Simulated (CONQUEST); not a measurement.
The system is SrMoO3.

```
Mo Sr O
1.0
     4.08058    0.00000    0.00000
     0.00000    4.08058    0.00000
     0.00000    0.00000    4.08058
Mo Sr O
1 1 3
Direct
  0.00000 0.00000 0.00000
  0.50000 0.50000 0.50000
  0.50000 0.00000 0.00000
  0.00000 0.50000 0.00000
  0.00000 0.00000 0.50000
```

The cell is a database's computed one.

Base run:

```yaml
Program: CONQUEST 1.3
Functional: PBE
Potentials_or_basis: PseudoDojo NC PBE, SZ, grid cutoff 150 Ha
k_mesh: 7 × 7 × 7
Occupations: fermi-dirac, width 0.05 eV
Spin: no spin polarisation
```

Its results: band gap on the k mesh none (metal or under the smearing width); pressure -1.4 GPa.

Q: The run is repeated on the same cell with these changes: potentials or basis from PseudoDojo NC PBE, SZ, grid cutoff 150 Ha to PseudoDojo NC PBE, DZ, grid cutoff 150 Ha. What comes out?

A: Band gap on the k mesh none (metal or under the smearing width); pressure -7.6 GPa.

Caveats: the atomic basis is small; the basis of atomic orbitals isn't converged, which shifts pressures, moduli and gaps.

Cost: of two timed runs behind this (PBE single point), the shorter needed 34 s of wall time and the longer 81 s, on one thread of Intel Xeon Platinum 8488C (Sapphire Rapids). Launch command: `OMP_NUM_THREADS=1 Conquest`. The hosts were shared with other jobs.
